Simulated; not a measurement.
MnSe (Fm-3m); U = 1.5 eV on Mn d.

```
CELL_PARAMETERS angstrom
0.00000 2.72000 2.72000
2.72000 0.00000 2.72000
2.72000 2.72000 0.00000
ATOMIC_POSITIONS crystal
Mn 0.00000 0.00000 0.00000
Se 0.50000 0.50000 0.50000
```

Geometry: a structure as deposited in COD (the entry's cell lengths or inner coordinates differ somewhat from later room-temperature determinations); nothing is relaxed.

Functional, mesh and filling: PBE, 11×11×11 k mesh, Fermi–Dirac smearing of 0.03 eV. PAW means the program on its default frozen-core files. Site moments are integrated in spheres about the atoms. Start moments (μB): Mn1 4. DFT+U (Dudarev's form): U = 1.5 eV on Mn d.

Iteration by iteration:

```
iteration  Harris–Foulkes energy less the last (meV)  density residual (eV)  M (μB)  ∫|m| (μB)
        1                                  -3670.716                4.7e+01  2.5225     2.6851
        2                                    300.483                6.2e-01  4.6696     4.6737
        3                                    410.442                2.1e-01  4.8215     4.8267
        4                                    261.377                8.4e-02  4.8426     4.8486
        5                                    147.213                1.9e-02  4.8981     4.9041
        6                                     -0.439                9.4e-03  4.9478     4.9538
        7                                      0.808                9.2e-04  4.9661     4.9720
        8                                      0.126                2.0e-04  4.9622     4.9681
        9                                      0.003                1.0e-05  4.9622     4.9681
       10                                      0.001                1.9e-06  4.9622     4.9681
       11                                      0.000                3.6e-07  4.9622     4.9681
       12                                      0.000                1.7e-08  4.9622     4.9681
```

Site moments (μB): Mn1 4.46, Se2 0.13. Cell moment 4.96 μB.

None of this fixes the real material's magnetic order: only patterns that fit the cell were computed, at zero temperature, with a functional that can overstate moments.

The run behind this (2 atoms in its input) took 10 s of wall time on one thread of Arm Neoverse V1, with a peak memory of 0.41 GiB. Launch command: `dft run input.yaml --threads 1 --pin off --max-ram 3072MiB --backend cpu --events-out ev --progress --plain --runs-dir out`. The host was shared with other jobs. The program was a development build.
